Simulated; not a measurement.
Calculated quadrupolar parameters for MgIn2S4

The cell is a computed structure from the Materials Project (it need not be an observed phase).

```
CELL_PARAMETERS angstrom
-4.47100 4.47100 4.31979
4.47100 -4.47100 4.31979
4.47100 4.47100 -4.31979
ATOMIC_POSITIONS crystal
Mg 0.75000 0.25000 0.50000
Mg 0.00000 0.00000 0.00000
In 0.49073 0.12500 0.86573
In 0.87500 0.74073 0.36573
In 0.25927 0.62500 0.13427
In 0.37500 0.50927 0.63427
S 0.11198 0.85596 0.74281
S 0.14403 0.88684 0.25601
S 0.11316 0.36917 0.25720
S 0.63083 0.88802 0.74399
S 0.63684 0.39404 0.75601
S 0.11917 0.36316 0.75719
S 0.63802 0.88083 0.24399
S 0.60596 0.36198 0.24280
```

Atoms are numbered from 1 in the order listed; like atoms form one site, named after its first atom.

Computed with an electronic-structure code: DFT, PBE, plane waves and PAW, scalar-relativistic, 420 eV cutoff, Γ-centred 5×5×5 k-points, Fermi–Dirac smearing 0.02 eV.

Conventions: |V_zz| ≥ |V_yy| ≥ |V_xx|, η = (V_xx − V_yy)/V_zz, C_Q = eQV_zz/h. Directions are in the Cartesian axes of the cell vectors above, for the atom listed; none is given where the gradient is under 0.02 or η is above 0.95.

Q: Give the quadrupolar parameters of the distinct sites.

A: 

```csv
site,first atom,first shell,V_zz (10²¹ V/m²),η,"direction of V_zz (x, y, z)"
Mg,1,4 S at 2.49 Å,1.85,0.00,0.00 0.00 1.00
In,3,4 S at 2.50–2.51 Å,9.27,0.22,0.00 1.00 0.00
S,7,"1 Mg at 2.49 Å, 2 In at 2.50–2.51 Å",-10.84,0.68,0.82 -0.50 0.30
```

An axis of threefold or higher order runs through Mg, so V_zz lies along it and η is zero.

Without spin–orbit coupling (the program notes it for In) the gradients can shift by some per cent, and by up to a factor of two, as the program warns.

Cost: a run of the calculation behind this (14 atoms in its input) took 43 s of wall time on one thread of Intel Xeon Platinum 8375C (Ice Lake). The command was `dft run input.yaml --threads 1 --pin off --max-ram 2560MiB --backend cpu --events-out ev --progress --plain --runs-dir out`. The host was shared, and the program was a development build.
